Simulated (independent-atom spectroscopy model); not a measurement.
**CeNi2: what X-rays and electrons would show**

What would one expect for CeNi2? Wanted: its thin-foil X-ray spectrum, its X-ray refractive index, its core-loss edges and its electron mean free paths.

Program: independent-atom spectroscopy model, version 2. Model: independent atoms, textbook formulas over atomic cross sections; no chemical shifts or fine structure; level and line energies, yields and scattering factors come from tables. All values are calculated, but those marked as tabulated.

### Step 1. Composition and density

* formula: CeNi2
* density: 8.984 g/cm³ (from a deposited cell)
* molar mass: 257.50 g/mol
* atoms per volume: 63.0 per nm³

| element | atoms (%) | mass (%) |
| --- | --- | --- |
| Ce | 33.3 | 54.4 |
| Ni | 66.7 | 45.6 |

### Step 2. Thin-foil X-ray spectrum

Model: thin-foil X-ray emission: photons = atoms x relativistic binary-encounter-Bethe cross section (averaged denominator) with Coster-Kronig feeding x tabulated yield and branching; no absorption or detector response; main K, L (from Ca) and M (from Gd) lines over 0.5 percent, close pairs merged.

The inputs of this calculation:

```json
{
  "elements": ["Ce", "Ni"],
  "counts": [1, 2],
  "density": 8.984,
  "beam_energy": 100.0,
  "range_end": 40
}
```

Units: density in g/cm³, beam_energy in keV, range_end in keV.

Values from the result record (blanks as "-"):

```text
{
  "status": "converged",
  "line_element": ["Ni", "Ni", "Ni", "Ni", "Ni", "Ce", "Ce", "Ce", "Ce", "Ce", "Ce", "Ce", "Ce", "Ce", "Ni", "Ni", "Ce", "Ce", "Ce"],
  "line_name": ["Ll", "Ln", "La1+2", "Lb1", "Lb3+4", "Ll", "Ln", "La1+2", "Lb1", "Lb4", "Lb3", "Lb2+15", "Lg1", "Lg2+3", "Ka1+2", "Kb1+3", "Ka2", "Ka1", "Kb1"],
  "line_energy [keV]": [0.7429, 0.7601, 0.8511, 0.8683, 0.94, 4.2888, 4.7296, 4.8383, 5.2629, 5.276, 5.3634, 5.6134, 6.0542, 6.3353, 7.4723, 8.2647, 34.279, 34.72, 39.258],
  "line_intensity [% of strongest]": [7.4419, 1.8878, 100.0, 27.499, 5.3079, 1.8345, 0.56578, 46.864, 20.58, 3.1209, 4.7412, 7.587, 3.4157, 1.8361, 93.648, 12.7, 1.7885, 3.2747, 0.64542]
}
```

Spectrum (EDX), without widths or background.

```
   Ni Lℓ 0.7429      7.44 ##
   Ni Lη 0.7601      1.89 #
Ni Lα1+2 0.8511       100 ################################
  Ni Lβ1 0.8683      27.5 #########
Ni Lβ3+4 0.9400      5.31 ##
    Ce Lℓ 4.289      1.83 #
    Ce Lη 4.730     0.566 
 Ce Lα1+2 4.838      46.9 ###############
   Ce Lβ1 5.263      20.6 #######
   Ce Lβ4 5.276      3.12 #
   Ce Lβ3 5.363      4.74 ##
Ce Lβ2+15 5.613      7.59 ##
   Ce Lγ1 6.054      3.42 #
 Ce Lγ2+3 6.335      1.84 #
 Ni Kα1+2 7.472      93.6 ##############################
 Ni Kβ1+3 8.265      12.7 ####
   Ce Kα2 34.28      1.79 #
   Ce Kα1 34.72      3.27 #
   Ce Kβ1 39.26     0.645
```
(% of the strongest)

### Step 3. Optical constants in the X-ray range

Model: refractive index n = 1 - delta + i beta from Henke atomic scattering factors, independent atoms (rough under about 100 eV); 1/e length of the intensity, critical angle sqrt(2 delta) where beta is under 0.3 delta.

The inputs of this calculation:

```json
{
  "elements": ["Ce", "Ni"],
  "counts": [1, 2],
  "density": 8.984,
  "photon_energy": [91.84, 104.0, 277.0, 392.4, 445.0, 676.8, 1030.0, 1486.7, 1740.0, 9251.7, 23000.0]
}
```

Units: density in g/cm³, photon_energy in eV.

Values from the result record (blanks as "-"):

```text
{
  "status": "converged",
  "delta": [0.019136, 0.0011055, 0.010441, 0.0056137, 0.0044116, 0.0017434, 0.00095419, 0.00066164, 0.00050717, 1.8738e-05, 3.1244e-06],
  "beta": [0.03796, 0.032797, 0.0044784, 0.0019763, 0.0014325, 0.00044557, 0.00094562, 0.00028928, 0.00017069, 2.4817e-06, 8.2996e-08],
  "attenuation_length [um]": [0.028301, 0.028926, 0.079534, 0.12722, 0.15478, 0.32717, 0.1013, 0.22941, 0.33219, 4.2972, 51.686],
  "critical_angle [deg]": ["-", "-", "-", "-", "-", 3.3833, "-", "-", "-", 0.35076, 0.14322],
  "electron_density [1/A^3]": 2.3951
}
```

As a table, with the wavelength and the ratio β/δ:

| energy (eV) | λ (nm) | δ | β | β/δ | 1/e length (μm) |
| --- | --- | --- | --- | --- | --- |
| 91.840 | 13.50 | 0.0191 | 0.0380 | 2.0 | 0.0283 |
| 104.00 | 11.92 | 0.00111 | 0.0328 | 30 | 0.0289 |
| 277.00 | 4.476 | 0.0104 | 0.00448 | 0.43 | 0.0795 |
| 392.40 | 3.160 | 0.00561 | 0.00198 | 0.35 | 0.127 |
| 445.00 | 2.786 | 0.00441 | 0.00143 | 0.32 | 0.155 |
| 676.80 | 1.832 | 0.00174 | 4.46e-04 | 0.26 | 0.327 |
| 1030.0 | 1.204 | 9.54e-04 | 9.46e-04 | 0.99 | 0.101 |
| 1486.7 | 0.8340 | 6.62e-04 | 2.89e-04 | 0.44 | 0.229 |
| 1740.0 | 0.7126 | 5.07e-04 | 1.71e-04 | 0.34 | 0.332 |
| 9251.7 | 0.1340 | 1.87e-05 | 2.48e-06 | 0.13 | 4.30 |
| 23000 | 0.05391 | 3.12e-06 | 8.30e-08 | 0.027 | 51.7 |

### Step 4. EELS edges

Model: core-loss signal of a thin specimen = atoms x partial cross section (first Born, Dirac-Hartree-Slater continuum), each subshell from its own tabulated edge; single scattering, no white lines; K, p, d and f edges from 35 to 3200 eV, the lower partner alone where a pair is split widely.

The inputs of this calculation:

```json
{
  "elements": ["Ce", "Ni"],
  "counts": [1, 2],
  "density": 8.984,
  "beam_energy": 100,
  "collection_angle": 20,
  "window": 100
}
```

Units: density in g/cm³, beam_energy in keV, collection_angle in mrad, window in eV.

Values from the result record (blanks as "-"):

```text
{
  "status": "converged",
  "edge_element": ["Ni", "Ce", "Ce", "Ni", "Ce", "Ce"],
  "edge_name": ["M23", "N45", "N23", "L23", "M45", "M3"],
  "edge_energy [eV]": [66.2, 109.0, 206.5, 852.7, 883.8, 1187.0],
  "edge_cross_section [b]": [41052.0, 37863.0, 6783.0, 2271.9, 4160.5, 331.88],
  "edge_signal [% of strongest]": [100.0, 46.115, 8.2614, 5.5342, 5.0673, 0.40421]
}
```

Spectrum (EELS); heights are relative areas.

```
Ni M23 66.20       100 ################################
Ce N45 109.0      46.1 ############################
Ce N23 206.5      8.26 ###################
Ni L23 852.7      5.53 #################
Ce M45 883.8      5.07 #################
  Ce M3 1187     0.404 ####
```
(bars on a logarithmic scale, % of the strongest)

### Step 5. How far electrons travel

Model: electron mean free paths: inelastic by TPP-2M with the stated gap parameter, elastic and transport from Dirac partial-wave cross sections of free atoms, attenuation length as the inelastic path times 1 - 0.738 albedo.

The inputs of this calculation:

```json
{
  "elements": ["Ce", "Ni"],
  "counts": [1, 2],
  "density": 8.984,
  "electron_energy": [100.0, 328.0, 410.0, 1000.0, 1200.0, 2000.0, 3000.0, 10000.0],
  "valence_electrons": 29,
  "tpp_gap_parameter": 0.0
}
```

Units: density in g/cm³, electron_energy in eV, tpp_gap_parameter in eV.

Values from the result record (blanks as "-"):

```text
{
  "status": "converged",
  "inelastic [nm]": [0.44047, 0.73166, 0.84111, 1.5689, 1.7987, 2.6689, 3.6862, 9.9696],
  "elastic [nm]": [0.22771, 0.37884, 0.42146, 0.66085, 0.72928, 0.96603, 1.2215, 2.6242],
  "transport [nm]": [0.79101, 1.2192, 1.4719, 3.6977, 4.6408, 8.9512, 15.659, 93.801],
  "albedo": [0.35767, 0.37504, 0.36365, 0.29789, 0.27933, 0.22968, 0.19055, 0.096073],
  "attenuation_length [nm]": [0.3242, 0.52915, 0.61538, 1.224, 1.4279, 2.2165, 3.1679, 9.2627],
  "plasmon_energy [eV]": 28.969
}
```

| energy (eV) | inelastic (nm) | elastic (nm) | transport (nm) | 3 × attenuation length (nm) |
| --- | --- | --- | --- | --- |
| 100.0 | 0.440 | 0.228 | 0.791 | 0.973 |
| 328.0 | 0.732 | 0.379 | 1.22 | 1.59 |
| 410.0 | 0.841 | 0.421 | 1.47 | 1.85 |
| 1000 | 1.57 | 0.661 | 3.70 | 3.67 |
| 1200 | 1.80 | 0.729 | 4.64 | 4.28 |
| 2000 | 2.67 | 0.966 | 8.95 | 6.65 |
| 3000 | 3.69 | 1.22 | 15.7 | 9.50 |
| 10000 | 9.97 | 2.62 | 93.8 | 27.8 |

### Step 6. What came out

| quantity | value |
| --- | --- |
| strongest thin-foil line | Ni Lα1+2, 0.8511 keV |
| δ, β at 23000 eV | 3.12e-06, 8.30e-08 |
| 1/e length at 23000 eV | 51.7 μm |
| critical angle there | 0.143° |
| strongest loss edge | Ni M23, 66.20 eV |
| inelastic path at 1000 eV | 1.57 nm |
| attenuation length there | 1.22 nm |
| free-electron plasmon energy | 29.0 eV |

In words: The strongest feature of the thin-foil spectrum is Ni Lα1+2 at 0.8511 keV. With 67 % of the atoms, Ni carries 72 % of the listed signal. Ni Kα1+2 follows closely at 94 %. An edge falls between 676.8 and 1030 eV, where β grows with energy instead of falling. The strongest feature of the loss spectrum is Ni M23 at 66.20 eV. With 67 % of the atoms, Ni carries 64 % of the listed signal. At 1000 eV, 95 % of a signal at normal exit comes from the top 3.7 nm (three attenuation lengths). Above that the inelastic path grows about as energy to the power 0.80. Bonding is absent from the model, so shifts and fine structure near edges are missing.
